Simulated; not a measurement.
## Li: the effect of target pressure

Crystal: Li.

```
CELL_PARAMETERS angstrom
0.00000 2.20200 2.20200
2.20200 0.00000 2.20200
2.20200 2.20200 0.00000
ATOMIC_POSITIONS crystal
Li 0.00000 0.00000 0.00000
```

This isn't the form of Li at room conditions, which is bcc.

Alike in all runs:

| Property | Result |
| --- | --- |
| Program | unnamed code |
| Task | relaxation of cell and atoms |
| Functional | PBEsol |
| Potentials or basis | built-in PAW |
| Cutoff | 420 eV (not typed: the program's choice for these potentials) |
| k mesh | 10 × 10 × 10 |
| Occupations | fermi-dirac, width 0.05 eV |
| Spin | no spin polarisation |

Each run relaxes the cell or the atoms first.

| target pressure | relaxed volume (Å³/atom) |
| --- | --- |
| 0 GPa | 20.16 |
| 2 GPa | 17.89 |
| 5 GPa | 15.82 |
| 10 GPa | 13.71 |
| 20 GPa | 11.43 |
| 30 GPa | ? |

Q: What does the run with target pressure 30 GPa give?

A: Relaxed volume 10.10 Å³/atom.

Worked out: In Murnaghan's law V^(-B') rises as a straight line in P. The other rows fit best with B' = 2.8, V0 = 20.15 Å³/atom and B0 = 14 GPa, which gives 10.14 Å³/atom at 30 GPa, against the run's 10.10.

Caveats: the plane-wave basis is chosen anew once the cell has moved, so the energies of steps on either side of that aren't comparable; the volume moved by over 15 % (some runs).

Timing: 6 timed runs behind this (PBEsol cell relaxation) needed 1.4 to 2.7 s of wall time each (median 2 s), on 2 threads of Arm Neoverse V1. Launch command: `dft run input.yaml --threads 2 --pin off --max-ram 5632MiB --backend cpu --events-out ev --progress --plain --runs-dir out`. The hosts were shared, so the times are rough. The program was a development build.
